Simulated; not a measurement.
# VF2: the cost of one run

Program: an electronic-structure code. Level of theory: DFT, PBE, with U_eff = 5.88 eV on V d, collinear spin, plane waves, PAW. These are calculated values, not measurements.

## (1) The structure

Symmetry: P4_2/mnm, No. 136, tetragonal system. Conventional cell: a = 4.769 Å, b = 4.769 Å, c = 3.212 Å, α = 90.00°, β = 90.00°, γ = 90.00°. F (site symmetry m2m) has 3 V at 2.06 to 2.08 Å as nearest neighbours. V (site symmetry mmm) has 6 F at 2.06 to 2.08 Å as nearest neighbours.

Structure file:

```
F V
1.0
     4.76859    0.00000    0.00000
     0.00000    4.76859    0.00000
     0.00000    0.00000    3.21182
F V
4 2
Direct
  0.30500 0.30500 0.00000
  0.19500 0.80500 0.50000
  0.69500 0.69500 0.00000
  0.80500 0.19500 0.50000
  0.00000 0.00000 0.00000
  0.50000 0.50000 0.50000
```

The first density is read from a saved solution for the starting cell.

## (2) The relaxation

File input.yaml:

```yaml
crystal:
  lattice:
    - [4.76859135, 0.0, 0.0]
    - [0.0, 4.76859135, 0.0]
    - [0.0, 0.0, 3.21182449]
  atoms:
    - { symbol: F, position: [0.305, 0.305, 0.0] }
    - { symbol: F, position: [0.195, 0.805, 0.5] }
    - { symbol: F, position: [0.695, 0.695, 0.0] }
    - { symbol: F, position: [0.805, 0.195, 0.5] }
    - { symbol: V, position: [0.0, 0.0, 0.0] }
    - { symbol: V, position: [0.5, 0.5, 0.5] }
  symmetry: { detect: false, time_reversal: true }
kpoints:
  mp_grid: { grid: [5, 5, 7], shift: [0, 0, 0] }
magnetization:
  spin_polarized: true
scf:
  occupations: { method: fermi_dirac, width: 0.1463 }
  lower_state_search: "off"
hamiltonian:
  pseudopotentials: { kind: paw }
  xc: pbe
  hubbard:
    projectors: all-electron-ortho-atomic
    sites: [{ species: V, l: d, u_eff: 5.88 }]
basis:
  ecutwfc: 420
  fft_grid_basis: typed
relax:
  max_steps: 40
  cell: { p_target: 5.0 }
output:
  forces: true
  stress: true
  eigenvalues: true
  bader: true
  populations: true
  elf: true
  write_potential: true
  volumetric_format: npy
  dos:
    e_range: [-12, 8]
    de: 0.05
    projected: { site_lists: { F: [F], V: [V] } }
checkpoint:
  read: saved_state
```

Launch:

```sh
$ dft run input.yaml --threads 2 --pin off --max-ram 4096MiB --backend cpu --events-out ev --progress --plain --runs-dir out
```

What time and memory should one allow on 2 threads of Arm Neoverse V1, shared host?

About 5.1 min, with a peak of 0.67 GiB.
